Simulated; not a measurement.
Input and command of a calculation (plane waves; scalar-relativistic PAW potentials unless the input names others):

```yaml
crystal:
  lattice:
    - [-3.3156086772, 0.0, 0.0]
    - [0.0, -5.7050005398, 0.0]
    - [0.0, -1.426250135, 11.6824937061]
  atoms:
    - { symbol: Sn, position: [0.0, 0.5452890232, 0.8836914207] }
    - { symbol: Sn, position: [0.0, 0.7119556899, 0.217024754] }
    - { symbol: Sn, position: [0.0, 0.6286223566, 0.5503580874] }
    - { symbol: Sn, position: [0.5, 0.0545319331, 0.717024754] }
    - { symbol: Sn, position: [0.5, 0.2211985998, 0.0503580874] }
    - { symbol: Sn, position: [0.5, 0.1378652664, 0.3836914207] }
    - { symbol: O, position: [0.0, -0.1227505246, 0.9495755793] }
    - { symbol: O, position: [0.0, 0.043916142, 0.2829089126] }
    - { symbol: O, position: [0.0, -0.0394171913, 0.616242246] }
    - { symbol: O, position: [0.5, 0.6896294016, 0.7829089126] }
    - { symbol: O, position: [0.5, 0.8562960683, 0.116242246] }
    - { symbol: O, position: [0.5, 0.772962735, 0.4495755793] }
basis:
  ecutwfc: 420
kpoints:
  mp_grid: { grid: [8, 5, 3] }
hamiltonian:
  xc: pbesol
  hubbard: { sites: [{ species: O, l: p, u_eff: 20.0 }] }
scf:
  occupations: { method: gaussian, width: 0.05 }
  max_iter: 100
output:
  forces: true
  eigenvalues: true
  stress: true
```

```bash
dft run input.yaml --threads 2 --pin off --max-ram 5120MiB --backend cpu --events-out ev --progress --plain --runs-dir out
```

Abridged log:
```
Basis set: ecut = 420 eV, 4331 PW (Γ), exchange–correlation on 48×80×160 points (8 copies of the dense FFT grid, shifted against one another)
Bands: 72, of which v1, the nominal top of the filled ones, is band 60 counted from 1 (59 counted from 0)
Symmetry: 2 space group operations
k-points: 40 of 120 (time reversal used)
SCF iter   1: F=—  HF=-39003.233910 eV  |F-HF|=—  |Δ(HF+E_count)|=         —  Δρ=6.14e-2  dr2=1.04e1  ethr=3.10e-3  ⟨swp⟩=6.1  Hψ=12122  notcnv=0  defer=9
SCF iter   2: F=—  HF=-39013.502412 eV  |F-HF|=—  |Δ(HF+E_count)|=    1.03e1  Δρ=3.47e-2  dr2=3.39e0  ethr=3.10e-3  ⟨swp⟩=2.0  Hψ=4772  notcnv=0  defer=227
SCF iter   3: F=—  HF=-39017.356314 eV  |F-HF|=—  |Δ(HF+E_count)|=    3.85e0  Δρ=9.78e-3  dr2=2.60e-1  ethr=2.82e-3  ⟨swp⟩=2.8  Hψ=4835  notcnv=0  defer=235
SCF iter   4: F=—  HF=-39017.332450 eV  |F-HF|=—  |Δ(HF+E_count)|=   2.39e-2  Δρ=6.66e-3  dr2=8.16e-2  ethr=2.17e-4  ⟨swp⟩=3.0  Hψ=4771  notcnv=0  defer=236
SCF iter   5: F=—  HF=-39017.347607 eV  |F-HF|=—  |Δ(HF+E_count)|=   1.52e-2  Δρ=3.68e-3  dr2=2.48e-2  ethr=6.80e-5  ⟨swp⟩=2.0  Hψ=3881  notcnv=0  defer=236
SCF iter   6: F=—  HF=-39017.352716 eV  |F-HF|=—  |Δ(HF+E_count)|=   5.11e-3  Δρ=2.02e-3  dr2=9.69e-3  ethr=2.07e-5  ⟨swp⟩=3.0  Hψ=5972  notcnv=0  defer=236
SCF iter   7: F=—  HF=-39017.353578 eV  |F-HF|=—  |Δ(HF+E_count)|=   8.62e-4  Δρ=8.40e-4  dr2=1.60e-3  ethr=8.08e-6  ⟨swp⟩=2.2  Hψ=3809  notcnv=0  defer=236
SCF iter   8: F=—  HF=-39017.353319 eV  |F-HF|=—  |Δ(HF+E_count)|=   2.60e-4  Δρ=2.38e-4  dr2=1.18e-4  ethr=1.33e-6  ⟨swp⟩=2.1  Hψ=4193  notcnv=0  defer=236
SCF iter   9: F=—  HF=-39017.353322 eV  |F-HF|=—  |Δ(HF+E_count)|=   3.58e-6  Δρ=5.55e-5  dr2=1.06e-5  ethr=9.83e-8  ⟨swp⟩=2.0  Hψ=3939  notcnv=0  defer=236
SCF iter  10: F=—  HF=-39017.353313 eV  |F-HF|=—  |Δ(HF+E_count)|=   9.57e-6  Δρ=4.15e-5  dr2=3.82e-6  ethr=8.85e-9  ⟨swp⟩=2.0  Hψ=5045  notcnv=0  defer=236
SCF iter  11: F=—  HF=-39017.353313 eV  |F-HF|=—  |Δ(HF+E_count)|=   2.69e-7  Δρ=8.44e-6  dr2=1.80e-7  ethr=3.18e-9  ⟨swp⟩=2.0  Hψ=3740  notcnv=0  defer=236
SCF iter  12: F=-39017.353313 eV  HF=-39017.353313 eV  |F-HF|=7.91e-9  |Δ(HF+E_count)|=   7.30e-8  Δρ=4.00e-6  dr2=2.92e-8  ethr=8.33e-11  ⟨swp⟩=13.6  Hψ=14161  notcnv=0
SCF 1 converged in 12 iterations: F = -39017.353313 eV  dr2 = 2.92e-8
SCF converged after 12 iterations
Free energy (F): -39017.353313 eV
Harris-Foulkes:  -39017.353313 eV  (|F-HF|=7.91e-9)
Internal energy: -39017.353313 eV  (E = F + TS)
E sigma→0 (E₀):  -39017.353313 eV
Fermi energy:    7.009536 eV
--- Forces (eV/Å), atoms counted from 1 ---
  atom   1  Sn     0.00000000    -6.15040456    -0.94934048
  atom   2  Sn     0.00000000    -2.13622155    -2.33706787
  atom   3  Sn     0.00000000    -1.35701176    -0.51839642
  atom   4  Sn     0.00000000     1.55095374     0.30372138
  atom   5  Sn     0.00000000     5.13241480     0.41813070
  atom   6  Sn     0.00000000     1.39604707    -0.40880045
  atom   7  O      0.00000000     1.53057500    -2.39039961
  atom   8  O      0.00000000     0.39764721     0.57508204
  atom   9  O      0.00000000     0.49019294     0.54326125
  atom  10  O      0.00000000     0.80447170     0.43201311
  atom  11  O      0.00000000    -1.20047576     3.86684840
  atom  12  O      0.00000000    -0.45829295     0.46500280
--- Stress (GPa, compression-positive) ---
       -2.783853       0.000000       0.000000
        0.000000     -19.008126       0.879802
        0.000000       0.879806      -1.993296
  P = ⅓ Tr σ = -7.9284 GPa (-79.284 kbar)
Occupation matrices written to <dir>
```

Task: What should be changed?

Result: The fault is an enormous or negative U (hamiltonian.hubbard: not typed → {"sites": [{"species": "O", "l": "p", "u_eff": 20.0}]}, the first being the value of the sound run). Setting it back cures it. The run converged all the same, with an energy at zero smearing 3.5 eV/atom above the reference's (the Hamiltonian itself differs), pressure -7.93 GPa, largest force 6.223 eV/Å, gap on the mesh 0.64 eV, so convergence alone doesn't show that an input is right. A reference run from the same start on usual settings converged with pressure -1.93 GPa, largest force 3.537 eV/Å, gap on the mesh 0.12 eV.

The run took 74 s on 2 threads of Intel(R) Xeon(R) Processor @ 2.50GHz (Skylake/Cascade Lake), with other jobs on the host, peak memory 1 GiB.